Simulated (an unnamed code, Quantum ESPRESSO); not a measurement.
Given: the input of a run of the unnamed code on NiPt3. The cell comes from a database or a generator and needn't be the stable form of this composition.

input.yaml

```yaml
crystal:
  lattice:
    - [3.8550366, 0.0, 0.0]
    - [0.0, 3.8550366, 0.0]
    - [0.0, 0.0, 3.8550366]
  atoms:
    - { symbol: Pt, position: [0.5, 0.5, 0.0] }
    - { symbol: Pt, position: [0.5, 0.0, 0.5] }
    - { symbol: Pt, position: [0.0, 0.5, 0.5] }
    - { symbol: Ni, position: [0.0, 0.0, 0.0], spin: 1.0 }
kpoints:
  mp_grid: { grid: [7, 7, 7] }
scf:
  occupations: { method: fermi_dirac, width: 0.05 }
hamiltonian:
  xc: pbesol
  pseudopotentials: { kind: all_electron, lapw: { basis_error: 0.001 } }
magnetization:
  spin_polarized: true
output:
  forces: true
  stress: true
  eigenvalues: true
  populations: true
```

Potentials or basis: all-electron LAPW, scalar-relativistic.

Launch:

```bash
$ dft run input.yaml --threads 4 --pin off --max-ram 12288MiB --backend cpu --events-out ev --progress --plain --runs-dir out
```

Question: Translate it to Quantum ESPRESSO 7.5. Potentials or basis there: GBRV 1.5 PBEsol, cutoff 612 eV.

Answer: As run (cutoffs and basis follow the program's own potentials, and thresholds, step limits or extra output files can differ):

pw.in

```
&CONTROL
  calculation = 'scf'
  prefix = 'pwscf'
  outdir = './tmp'
  pseudo_dir = './pseudo'
  tprnfor = .true.
  tstress = .true.
  disk_io = 'low'
/
&SYSTEM
  ibrav = 0
  nat = 4
  ntyp = 2
  ecutwfc = 45
  ecutrho = 360
  nbnd = 47
  occupations = 'smearing'
  smearing = 'fd'
  degauss = 0.00367493
  nspin = 2
  starting_magnetization(1) = 0
  starting_magnetization(2) = 0.0556
/
&ELECTRONS
  conv_thr = 8d-10
  electron_maxstep = 120
  mixing_beta = 0.3
/
ATOMIC_SPECIES
Pt   195.0840 pt_pbesol_v1.4.uspp.F.UPF
Ni    58.6934 ni_pbesol_v1.4.uspp.F.UPF
CELL_PARAMETERS angstrom
   3.8550366000    0.0000000000    0.0000000000
   0.0000000000    3.8550366000    0.0000000000
   0.0000000000    0.0000000000    3.8550366000
ATOMIC_POSITIONS crystal
Pt     0.5000000000    0.5000000000    0.0000000000
Pt     0.5000000000    0.0000000000    0.5000000000
Pt     0.0000000000    0.5000000000    0.5000000000
Ni     0.0000000000    0.0000000000    0.0000000000
K_POINTS automatic
7 7 7 0 0 0
```

Contents of pp_density.in:

```
&INPUTPP
  prefix = 'pwscf'
  outdir = './tmp'
  filplot = 'density.dat'
  plot_num = 0
/
&PLOT
  nfile = 1
  filepp(1) = 'density.dat'
  iflag = 3
  output_format = 6
  fileout = 'density.cube'
/
```

pp_potential.in

```
&INPUTPP
  prefix = 'pwscf'
  outdir = './tmp'
  filplot = 'potential.dat'
  plot_num = 11
/
&PLOT
  nfile = 1
  filepp(1) = 'potential.dat'
  iflag = 3
  output_format = 6
  fileout = 'potential.cube'
/
```

Contents of pp_spin.in:

```
&INPUTPP
  prefix = 'pwscf'
  outdir = './tmp'
  filplot = 'spin.dat'
  plot_num = 6
/
&PLOT
  nfile = 1
  filepp(1) = 'spin.dat'
  iflag = 3
  output_format = 6
  fileout = 'spin.cube'
/
```

Potentials or basis: GBRV 1.5 PBEsol.

Launch:

```sh
$ OMP_NUM_THREADS=1 mpirun -n 2 pw.x -nk 2 -in pw.in > pw.out
$ OMP_NUM_THREADS=1 mpirun -n 1 pp.x -in pp_density.in > pp_density.out
$ OMP_NUM_THREADS=1 mpirun -n 1 pp.x -in pp_potential.in > pp_potential.out
$ OMP_NUM_THREADS=1 mpirun -n 1 pp.x -in pp_spin.in > pp_spin.out
```

Both were run:

|  | unnamed code | Quantum ESPRESSO |
| --- | --- | --- |
| Pressure | -6.2 GPa | -7.1 GPa |
| Net moment | 0.90 μB per cell | 0.94 μB per cell |
| Absolute moment | 1.00 μB per cell | 1.05 μB per cell |

Where the unnamed code's input types no cutoff or centring, it takes its own default and a Γ-centred mesh.

The magnetic state is the one that the start led to; the real crystal's order can differ.

Pressure is positive in compression.

Wall time of the runs with 4 atoms in the input: PBEsol single point in the unnamed code, 39 s on 4 threads of Arm Neoverse V1. The hosts were shared with other jobs. The unnamed code was a development build.
